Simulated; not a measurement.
## Relaxation of CdTe

Method: DFT PBEsol, scalar-relativistic, plane waves, PAW. Run with 420 eV cutoff, 6×6×4 k-mesh, Gaussian smearing of 0.02 eV, no spin polarisation.

What was changed: uniaxial strain along c, with a, b and atoms relaxed: -4.0 %.

Command:

```bash
dft run input.yaml --threads 1 --pin off --max-ram 2560MiB --backend cpu --events-out ev --progress --plain --runs-dir out
```

Input:

```yaml
crystal:
  lattice:
    - [4.6302288804, 0.0, 0.0]
    - [-2.3151144402, 4.0098958358, 0.0]
    - [0.0, 0.0, 7.2184150239]
  atoms:
    - { symbol: Cd, position: [0.3333333298, 0.6666666702, -0.0024023551] }
    - { symbol: Cd, position: [0.6666666702, 0.3333333298, 0.4975976449] }
    - { symbol: Te, position: [0.3333333374, 0.6666666626, 0.3774023551] }
    - { symbol: Te, position: [0.6666666626, 0.3333333374, 0.8774023551] }
basis:
  ecutwfc: 420
kpoints:
  mp_grid: { grid: [6, 6, 4] }
hamiltonian:
  xc: pbesol
scf:
  occupations: { method: gaussian, width: 0.02 }
output:
  forces: true
  stress: true
  eigenvalues: true
  write_density: true
  write_potential: true
  elf: true
  volumetric_format: npy
relax:
  adjacent_minimum: "off"
  f_tol: 0.008
  max_steps: 40
  cell: { stress_tol: 0.015, fix: [c, angles] }
```

F is the free energy. Steps run on the plane waves of an earlier cell, but the last one, and at times one on the way, on a freshly chosen basis, so a repeated geometry can differ a little in energy. The held parts of the cell keep their stress, so P needn't end at zero.

Steps:

```csv
step,F − F(1) (eV),largest force component (eV/Å),V (Å³/atom),P (GPa)
1,0.0000,0.211,33.506,0.96
2,-0.0067,0.096,33.661,0.62
3,-0.0088,0.009,33.646,0.67
4,-0.0088,0.000,33.638,0.68
5,-0.0089,0.000,33.638,0.68
```

Relaxed structure:

```xyz
4
Lattice="4.6394 0.0000 0.0000 -2.3197 4.0178 0.0000 0.0000 0.0000 7.2184" Properties=species:S:1:pos:R:3 pbc="T T T"
Cd    0.0000    2.6785   -0.0397
Cd    2.3197    1.3393    3.5695
Te    0.0000    2.6785    2.7467
Te    2.3197    1.3393    6.3559
```

Symmetry: P6_3mc, No. 186, hexagonal system. The conventional cell has a = 4.639 Å, b = 4.639 Å, c = 7.218 Å, α = 90.00°, β = 90.00°, γ = 120.00°. Cd (site symmetry 3m) has 4 Te at 2.79 to 2.80 Å as nearest neighbours. Te (site symmetry 3m) is surrounded by 4 Cd at 2.79 to 2.80 Å.

The run converged. Time: 28 s on 1 thread of AMD EPYC 9R45 96-Core Processor (Zen 5), on a shared host, peak memory 0.54 GiB.